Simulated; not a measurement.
## InBi (P4/nmm): electronic heat capacity and spin susceptibility from the density of states

These are results of an electronic-structure code, DFT PBE, scalar-relativistic, plane waves, PAW, not measurements.

Settings: cutoff 420 eV, Γ-centred mesh 8×8×10 on the computed 4-atom cell, Gaussian smearing of 0.10 eV; no spin polarisation.

Relaxed cell: P4/nmm, a = 4.969 Å, b = 4.969 Å, c = 5.053 Å, α = 90.00°, β = 90.00°, γ = 90.00°, 4 atoms in the primitive cell. Whether it is the stable form of this composition wasn't checked.

The density of states at the Fermi level is 0.523 states/eV in the cell of 4 atoms (2 formula units; both spins, tetrahedra on a 12×12×15 mesh).

Question: What Sommerfeld coefficient and Pauli susceptibility does this give?

Answer: Per formula unit N(E_F) = 0.262 states/eV. γ = (π²/3) k_B² N(E_F) N_A = 2.357 mJ/(mol K²) per state/eV, so γ = 0.6 mJ/(mol K²), a mole of formula units. χ_P = μ_B² N(E_F) N_A = 3.23×10⁻⁵ emu/mol per state/eV gives 0.8×10⁻⁵ emu/mol. This is the bare band result: a measured γ of the same phase is as a rule larger by a factor 1 + λ from phonons and spin fluctuations, the spin part of χ is larger by the Stoner factor, and a measured χ also holds orbital and core terms. N(E_F) at one energy is sensitive to the mesh where the density of states has sharp peaks.

Spin-orbit coupling is left out, which matters for the bands of heavy elements.

Time and hardware: a run of the PBE single point behind this (4 atoms in its input) took 1.8 min of wall time on one thread of Arm Neoverse V2. Launch command: `dft run input.yaml --threads 1 --pin off --max-ram 2560MiB --backend cpu --events-out ev --progress --plain --runs-dir out`. The host was shared, and the program was a development build.
